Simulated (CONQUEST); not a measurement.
The system is CdS (Greenockite).

```xyz
8
Lattice="4.1500 0.0000 0.0000 0.0000 6.7370 0.0000 0.0000 0.0000 7.1880" Properties=species:S:1:pos:R:3 pbc="T T T"
Cd    0.0000    3.3685    2.3960
Cd    2.0750    3.3685    5.9900
Cd    0.0000    0.0000    4.7920
Cd    2.0750    0.0000    1.1980
S     0.0000    5.8949    2.3960
S     2.0750    5.8949    5.9900
S     0.0000    2.5264    4.7920
S     2.0750    2.5264    1.1980
```

| Property | Result |
| --- | --- |
| Program | CONQUEST 1.3 |
| Task | single point |
| Functional | PBE |
| Potentials or basis | PseudoDojo NC PBE, DZ, grid cutoff 120 Ha |
| k mesh | 7 × 4 × 4 |
| Occupations | fermi-dirac, width 0.05 eV |
| Spin | no spin polarisation |

On this cell: pressure 3.4 GPa; largest force 0.123 eV/Å; band gap on the k mesh 1.13 eV.

The same run follows on a disturbed copy (atoms moved at random, drawn with an rms of 0.05 Å):

```
Cd S
1.0
     4.15000    0.00000    0.00000
     0.00000    6.73700    0.00000
     0.00000    0.00000    7.18801
Cd S
4 4
Direct
  0.00864 0.49822 0.32619
  0.50864 0.49822 0.82619
  0.49765 0.00239 0.16618
  0.99765 0.00239 0.66618
  0.00125 0.87277 0.33129
  0.50125 0.87277 0.83129
  0.00080 0.37511 0.66969
  0.50080 0.37511 0.16969
```

Task: What does the disturbed cell give?

Result: The energy moves by +7.1 meV/atom; pressure 3.4 GPa; largest force 0.533 eV/Å; band gap on the k mesh 1.11 eV.

Forces on the atoms (eV/Å):
```
Cd  -0.266  0.012  0.439
Cd  -0.266  0.012  0.439
Cd   0.110 -0.346 -0.078
Cd   0.110 -0.346 -0.078
S   -0.103  0.228  0.094
S   -0.103  0.228  0.094
S    0.269  0.097 -0.450
S    0.269  0.097 -0.450
```

Stress tensor (GPa, compression positive):
```
 4.24 -0.23 -0.63
-0.23  4.09  0.48
-0.63  0.48  2.02
```

Caveats: the atomic basis is small; the basis of atomic orbitals isn't converged, which shifts pressures, moduli and gaps; the box holds several primitive cells, so bands are folded and the points are those of the box's own zone (some runs); an odd mesh through Γ misses points on the zone boundary, where band edges often lie (some runs).

Timing: of two timed runs behind this (PBE single point), the shorter needed 62 s of wall time and the longer 76 s, on one thread of AMD EPYC 7R43 (Zen 3). Launch command: `Conquest`. The hosts were shared with other jobs, which can slow a run.
